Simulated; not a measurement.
The system is NiTe2 (Melonite).

```xyz
3
Lattice="3.8610 0.0000 0.0000 -1.9305 3.3437 0.0000 0.0000 0.0000 5.2970" Properties=species:S:1:pos:R:3 pbc="T T T"
Te    1.9305    1.1146    3.9727
Te    0.0000    2.2291    1.3242
Ni    0.0000    0.0000    0.0000
```

Program: an electronic-structure code. Alike in all runs: task band structure; potentials or basis built-in PAW; cell as given; cutoff (eV) 420; smearing fermi-dirac 0.05 eV.

Q: Order these runs on this cell by their pressure, lowest first.
A. level PBE; spin non-collinear, ferromagnetic start, SOC; k mesh 6 × 6 × 4
B. level PBEsol; spin collinear, ferromagnetic start; k mesh 8 × 8 × 5
C. level LDA; spin collinear, ferromagnetic start; k mesh 8 × 8 × 5

A: C (-5.3 GPa), B (-3.1 GPa), A (1.0 GPa).

Caveats: the starting moments weren't kept; the PAW data sets come from PBE, with cores solved anew for the run's functional, which leaves a small shift of forces and pressure (some runs); the thresholds are loose for stress (some runs).

Time and hardware: 3 timed runs behind this (inputs of 3 atoms) took 4.8 to 27 s of wall time each, on 2 threads of AMD EPYC 9R45 (Zen 5) or Intel Xeon 6975P-C (Granite Rapids). The hosts were shared with other jobs. The program was a development build.
